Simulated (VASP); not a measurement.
**TiAu under changes of volume**

One of the cells (17.940 Å³/atom); the others are scaled copies at fixed shape and fractional positions:

```
Au Ti
1.0
     3.00625    0.00000    0.00000
    -1.50313    2.60349    0.00000
     0.00000    0.00000    4.58418
Au Ti
1 1
Direct
  0.33333 0.66667 0.50000
  0.00000 0.00000 0.00000
```

Measurements of this composition are mostly on another form, of space group No. 51.

| Property | Result |
| --- | --- |
| Program | VASP 6.6.1 |
| Functional | PBE |
| Potentials or basis | VASP PAW PBE potentials, release 64 (Au, Ti_sv) |
| Cutoff | 520 eV |
| k mesh | 10 × 10 × 6 |
| Occupations | fermi-dirac, width 0.05 eV |
| Spin | no spin polarisation |

```csv
volume (Å³/atom),energy over the lowest point (meV/atom),pressure (GPa)
16.533,18.99,7.6
16.884,?,?
17.236,0.00,1.3
17.940,5.52,-3.6
18.291,15.76,-5.7
18.643,30.25,-7.5
```

Question: What does the run at 16.884 Å³/atom give?

Answer: Energy over the lowest point 6.05 meV/atom; pressure 4.2 GPa.

Worked out: A Birch-Murnaghan fit of order 3 (a polynomial in V^(-2/3)) to the other rows has its minimum at 17.41 Å³/atom with B0 = V·E''(V) = 130 GPa and B' = 5.0 at fixed shape and positions, which overstates the stiffness. It gives 6.06 meV/atom at 16.884 Å³/atom, against the run's 6.05, and -dE/dV = 4.3 GPa, against 4.2.

Energies are extrapolated to zero smearing.

Timing: 6 timed runs behind this (PBE equation of state; inputs of 2 atoms) needed 30 to 46 s of wall time each (median 38 s), on one MPI rank of Intel Xeon Platinum 8259CL (Skylake/Cascade Lake). Launch command: `mpirun -np 1 vasp_std > vasp.out`. The hosts were shared with other jobs.
